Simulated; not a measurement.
## SrAgAs: energy from the work of forces and stress

```
Sr Ag As
1.0
     4.52900    0.00000    0.00000
    -2.26450    3.92223    0.00000
     0.00000    0.00000    8.29100
Sr Ag As
2 2 2
Direct
  0.00000 0.00000 0.00000
  0.00000 0.00000 0.50000
  0.33333 0.66667 0.75000
  0.66667 0.33333 0.25000
  0.33333 0.66667 0.25000
  0.66667 0.33333 0.75000
```

The calculation used DFT PBE, scalar-relativistic, plane waves, PAW.

Plane waves to 420 eV, a k mesh through Γ of 9×9×4 on the computed 6-atom cell and Gaussian smearing (0.10 eV); no spin polarisation.

At the start the stress (GPa, compression positive, xx yy zz yz xz xy) is 1.94 1.94 1.79 0.00 0.00 0.00 and all forces are under 0.005 eV/Å. Each variant moves atoms by u and then strains the cell by ε, so an atom ends at (r + u)(1 + ε); shears are tensor components, each standing twice in ε. The starting volume is 147.28 Å³.

Variant 1: strain (xx yy zz yz xz xy, %) 3.91 3.91 2.41 0.00 0.00 0.00. There the stress is -4.15 -4.15 -1.27 0.00 0.00 0.00 GPa.

Variant 2: no strain, moves (Å) Ag3 (0.049, -0.013, 0.141). There the stress is 2.09 1.96 1.78 0.00 0.00 -0.18 GPa and the forces (eV/Å) are Sr1 (0.04, -0.01, 0.15); Sr2 (0.02, -0.01, 0.13); Ag3 (-0.28, 0.09, -0.26); Ag4 (0.00, 0.00, 0.04); As5 (0.00, 0.00, -0.02); As6 (0.22, -0.08, -0.03).

Variant 3: no strain, moves (Å) Ag4 (0.150, 0.000, 0.000). There the stress is 2.44 2.14 1.90 0.00 0.00 0.58 GPa and the forces (eV/Å) are Sr1 (0.10, -0.01, -0.03); Sr2 (0.10, -0.01, 0.03); Ag3 (0.00, 0.00, 0.00); Ag4 (-0.88, -0.16, 0.00); As5 (0.68, 0.19, 0.00); As6 (-0.01, 0.00, 0.00).

Variant 4: strain (xx yy zz yz xz xy, %) 3.78 3.78 6.78 0.00 0.00 0.00. There the stress is -4.41 -4.41 -3.32 0.00 0.00 0.00 GPa.

Task: Estimate each change of free energy from forces and stresses by the trapezoid rule along the path (r + tu)(1 + tε), t from 0 to 1, and compare with the computed change.

Result: The derivative of the energy along the path is −F·u(1 + tε) for the atoms and −V σ(1 + tε)⁻¹ : ε for the cell, with F, σ and V taken at t (σ positive in compression; 1 eV/Å³ = 160.2 GPa). Averaging t = 0 and t = 1 gives, in meV per atom:
| variant | work on atoms | work on cell | sum | computed |
| --- | --- | --- | --- | --- |
| 1 | 0.0 | 14.0 | 14.0 | 17.0 |
| 2 | 4.4 | 0.0 | 4.4 | 4.3 |
| 3 | 10.9 | 0.0 | 10.9 | 10.7 |
| 4 | 0.0 | 26.3 | 26.3 | 31.8 |

The rule is exact for a quadratic energy surface and overshoots a term ct³ by c/2, so the difference between the last two columns measures the net anharmonic part along the path (terms of opposite sign can cancel, and the finite basis adds a little): 1 to 17 % here.

Cost: 5 timed runs behind this (PBE single point; inputs of 6 atoms) took 12 s to 1.7 min of wall time each (median 13 s), on one thread (processor not recorded). The program was a development build.
